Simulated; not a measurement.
# Field gradients at the nuclei of HgBr

```
CELL_PARAMETERS angstrom
-2.37154 2.37154 5.64317
2.37154 -2.37154 5.64317
2.37154 2.37154 -5.64317
ATOMIC_POSITIONS crystal
Hg 0.88496 0.88496 0.00000
Hg 0.11504 0.11504 0.00000
Br 0.65650 0.65650 0.00000
Br 0.34350 0.34350 0.00000
```

Atom numbers follow the list: Hg1, Hg2, Br3, Br4.

Conventional cell: a = 4.743 Å, b = 4.743 Å, c = 11.286 Å, α = 90.00°, β = 90.00°, γ = 90.00°. Hg (atom 1) is surrounded by 1 Br at 2.58 Å and 1 Hg at 2.60 Å. Around Br (atom 3) lie 1 Hg at 2.58 Å.

Structure from Materials Project entry mp-23177 (possibly hypothetical), not relaxed further.

Methods: DFT, r2SCAN, all-electron PAW with datasets made for the crystal, scalar-relativistic; DFT, r2SCAN, PAW with the program's default frozen-core files, scalar-relativistic.

For the crystal-made all-electron datasets (AE datasets): a Γ-centred 7×7×7 k mesh, Fermi–Dirac smearing of 0.01 eV, cutoff 280 eV (chosen by the program for this cell), no spin polarisation. PAW takes a cutoff of 500 eV at this cell (files made with PBE, cores remade for this functional). The runs share mesh, smearing and spin set-up.

No spin–orbit coupling: at heavy atoms the gradients can be off by tens of per cent for that reason.

Vzz is the principal value of largest size of the traceless field-gradient tensor, in 10²¹ V/m², and η = (Vxx − Vyy)/Vzz with |Vzz| ≥ |Vyy| ≥ |Vxx|.

```
site  site symmetry  Vzz (η), AE datasets      Vzz (η), PAW
 Hg1            4mm      -51.4 (η = 0.00)  -51.1 (η = 0.00)
 Br3            4mm      29.41 (η = 0.00)  29.44 (η = 0.00)
```

**Question.** Taking Q(Hg-201) = 0.388 b, what quadrupole coupling constant follows at Hg1 from AE datasets?

**Answer.** Cq = eQVzz/h = 24.180 MHz × 0.388 × (-51.38) = -482 MHz.

Run times: of two timed runs behind this (inputs of 4 atoms), the shorter took 72 s of wall time and the longer 1.7 min, on one thread of Arm Neoverse V1. Launch command: `dft run input.yaml --threads 1 --pin off --max-ram 4096MiB --backend cpu --events-out ev --progress --plain --runs-dir out`. The hosts were shared with other jobs. The program was a development build.
